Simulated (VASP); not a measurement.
# TiSe (P6_3/mmc) in VASP: a series of runs

One crystal, TiSe, is run at these levels: PBE; tasks: single point.

Program: VASP 6.6.1. These are calculated values, not measurements. Logs are shortened: lines on timing, memory, paths and dates and some standing lists are left out, and cuts for length are marked.

### 1 The crystal as given

The structure is hexagonal, space group P6_3/mmc (No. 194). The conventional cell has a = 3.559 Å, b = 3.559 Å, c = 6.220 Å, α = 90.00°, β = 90.00°, γ = 120.00°. Se (site symmetry -6m2) is surrounded by 6 Ti at 2.58 Å. Ti (site symmetry -3m) has 6 Se at 2.58 Å as nearest neighbours.

### 2 Single point, PBE

Contents of INCAR:

```
PREC     = Accurate       # precision mode
ENCUT    = 400            # plane-wave cutoff, eV
EDIFF    = 1E-6           # SCF threshold, eV
ISMEAR   = 0              # smearing method
SIGMA    = 0.05           # smearing width, eV
LREAL    = F              # projectors in reciprocal space
LASPH    = T              # aspherical terms in the spheres
NELM     = 100            # most SCF steps
ALGO     = Normal         # electronic algorithm
ISIF     = 2              # what is computed and relaxed
LWAVE    = F              # write WAVECAR
LCHARG   = F              # write CHGCAR
GGA      = PE             # functional
ADDGRID  = F
```

Contents of KPOINTS:

```
Automatic mesh
0
Gamma
  2 2 1
```

Contents of POSCAR:

```
TiSe
1.0
    3.5590000000      0.0000000000      0.0000000000
   -1.7795000000      3.0821844121      0.0000000000
    0.0000000000      0.0000000000      6.2200000000
Se Ti
2 2
Direct
    0.6666666667      0.3333333333      0.7500000000
    0.3333333333      0.6666666667      0.2500000000
    0.0000000000      0.0000000000      0.5000000000
    0.0000000000      0.0000000000      0.0000000000
```

Potentials or basis: VASP PAW PBE potentials, release 64 (Se, Ti_sv).

Launch:

```sh
$ cat potpaw_PBE.64/Se/POTCAR potpaw_PBE.64/Ti_sv/POTCAR > POTCAR
$ mpirun -np 1 vasp_std > vasp.out
```

OUTCAR:

```text
PREC = Accurate
   ENCUT = 400
   EDIFF = 1E-6
   ISMEAR = 0
   LREAL = F
   LASPH = T
   NELM = 100
   ISIF = 2
   GGA = PE

 Found      2 irreducible k-points:

 Following reciprocal coordinates:
            Coordinates               Weight
  0.000000  0.000000  0.000000      1.000000
  0.500000 -0.000000  0.000000      3.000000
   k-points           NKPTS =      2   k-points in BZ     NKDIM =      2   number of bands    NBANDS=     22
   number of dos      NEDOS =    301   number of ions     NIONS =      4
   total plane-waves  NPLWV =  24192
   dimension x,y,z NGX =    24 NGY =   24 NGZ =   42
   dimension x,y,z NGXF=    48 NGYF=   48 NGZF=   84
   ions per type =               2   2
   NGX,Y,Z   is equivalent  to a cutoff of  11.21, 11.21, 11.23 a.u.
   NGXF,Y,Z  is equivalent  to a cutoff of  22.42, 22.42, 22.45 a.u.
 SYSTEM =  unknown system
   PREC   = accura    normal or accurate (medium, high low for compatibility)
   ISTART =      0    job   : 0-new  1-cont  2-samecut
   ICHARG =      2    charge: 1-file 2-atom 10-const
   ISPIN  =      1    spin polarized calculation?
   LNONCOLLINEAR =      F non collinear calculations
   LSORBIT =      F    spin-orbit coupling
   LASPH  =      T    aspherical Exc in radial PAW
   ENCUT  =  400.0 eV  29.40 Ry    5.42 a.u.   5.80  5.80 10.14*2*pi/ulx,y,z
   NELM   =    100;   NELMIN=  2; NELMDL= -5     # of ELM steps
   EDIFF  = 0.1E-05   stopping-criterion for ELM
[... 18 lines left out ...]
     AMIX     =   0.40;   BMIX     =  1.00
     AMIX_MAG =   1.60;   BMIX_MAG =  1.00
  volume/ion in A,a.u.               =      17.06       115.11
  Fermi-wavevector in a.u.,A,eV,Ry     =   1.322868  2.499859 23.809937  1.749981
  Thomas-Fermi vector in A             =   2.452518
   LORBIT       =      0    0 simple, 1 ext, 2 COOP (PROOUT), +10 PAW based schemes
   GGA     = PE    functional components
[... 5 lines left out ...]
 non-spin polarized calculation
 Gauss-broadening in eV      SIGMA  =   0.05
  energy-cutoff  :      400.00
  volume of cell :       68.23
 maximum number of plane-waves:      1275
 NGX is ok and might be reduce to    24
   NGX = 11   NGY = 11   NGZ = 21

 number of electron      36.0000030 magnetization

 Free energy of the ion-electron system (eV)
  ---------------------------------------------------
  ext. energy  EPLUGINS =         0.00000000
  ---------------------------------------------------
  free energy    TOTEN  =       -26.55980140 eV

  energy without entropy =      -26.55390299  energy(sigma->0) =      -26.55685220

 E-fermi :   8.3176     XC(G=0): -11.2884

 val. band max:        8.2536775929   @ k =   0.0000   0.0000   0.0000
 cond. band min:       8.3874153979   @ k =   0.5000  -0.0000   0.0000
 fundamental gap:      0.1337378050
 Fermi energy:         8.3176474401

 k-point     1 :       0.0000    0.0000    0.0000
  band No.  band energies     occupation
      1     -48.9126      2.00000
      2     -48.8926      2.00000
      3     -25.3848      2.00000
      4     -25.1611      2.00000
      5     -25.1524      2.00000
      6     -25.1524      2.00000
[... 14 lines left out ...]
     21       8.2537      1.92960
     22       9.7292      0.00000

 k-point     2 :       0.5000   -0.0000    0.0000
  band No.  band energies     occupation
      1     -48.9049      2.00000
      2     -48.8855      2.00000
      3     -25.3580      2.00000
      4     -25.2472      2.00000
      5     -25.2091      2.00000
      6     -25.1740      2.00000
[... 14 lines left out ...]
     21       9.8754      0.00000
     22      10.0136      0.00000

------------------------ aborting loop because EDIFF is reached ----------------------------------------

  FORCE on cell =-STRESS in cart. coord.  units (eV):
  Direction    XX          YY          ZZ          XY          YZ          ZX
  --------------------------------------------------------------------------------------
  -------------------------------------------------------------------------------------
  Total        7.7242453      7.7242453     -5.6775025      0.0000000      0.0000000      0.0000000
  in kB      181.3801032    181.3801032   -133.3186563      0.0000000      0.0000000      0.0000000
  external PRESSURE =      76.4805167 kB  Pullay stress =       0.0000000 kB

 VOLUME and BASIS-vectors are now :
 -----------------------------------------------------------------------------
  energy-cutoff  :      400.00
  volume of cell :       68.23
      direct lattice vectors                 reciprocal lattice vectors
     3.559000000  0.000000000  0.000000000     0.280977803  0.162222610  0.000000000
    -1.779500000  3.082184412  0.000000000     0.000000000  0.324445220  0.000000000
     0.000000000  0.000000000  6.220000000     0.000000000  0.000000000  0.160771704

 POSITION                                       TOTAL-FORCE (eV/Angst)
 -----------------------------------------------------------------------------------
      1.77950      1.02739      4.66500        -0.000000     -0.000000      0.000000
     -0.00000      2.05479      1.55500         0.000000      0.000000      0.000000
      0.00000      0.00000      3.11000        -0.000000     -0.000000      0.000000
      0.00000      0.00000      0.00000        -0.000000     -0.000000      0.000000
 -----------------------------------------------------------------------------------
    total drift:                               -0.000000      0.000000     -0.000000

  FREE ENERGIE OF THE ION-ELECTRON SYSTEM (eV)
  ---------------------------------------------------
  free  energy   TOTEN  =       -26.5598014003 eV

  energy  without entropy=      -26.5539029906  energy(sigma->0) =      -26.55685220
```

It took 12 s on 1 thread of AMD EPYC 7R43 (Zen 3), shared host; peak memory 0.11 GiB.

The run converged, but some of its settings lie outside the range that counts as converged, so its numbers aren't taken as properties of the crystal.

What came out:

```
Free energy            : -26.5598 eV
Pressure               : 7.6 GPa
Band gap on the k mesh : none (metal or under the smearing width)
```

Caveat: the k mesh is coarse (spacing up to 1.02 Å⁻¹), so the values aren't converged.

### 3 Single point, PBE

INCAR, as its differences from that of step 2:

```diff
@@ -1,3 +1,3 @@
 PREC     = Accurate       # precision mode
-ENCUT    = 400            # plane-wave cutoff, eV
+ENCUT    = 500            # plane-wave cutoff, eV
 EDIFF    = 1E-6           # SCF threshold, eV
```

KPOINTS is that of step 2.

POSCAR is that of step 2.

Potentials or basis: VASP PAW PBE potentials, release 64 (Se, Ti_sv).

Launch:

```sh
$ cat potpaw_PBE.64/Se/POTCAR potpaw_PBE.64/Ti_sv/POTCAR > POTCAR
$ mpirun -np 1 vasp_std > vasp.out
```

Wall time 17 s (1 thread of AMD EPYC 7R43 (Zen 3), shared host); peak memory 0.14 GiB.

These settings aren't checked as converged: the numbers below hold their error.

Results:

```yaml
Free_energy: -26.5599 eV
Pressure: 7.9 GPa
Band_gap_on_the_k_mesh: none (metal or under the smearing width)
```

Caveat: the k mesh is coarse (spacing up to 1.02 Å⁻¹), so the values aren't converged.
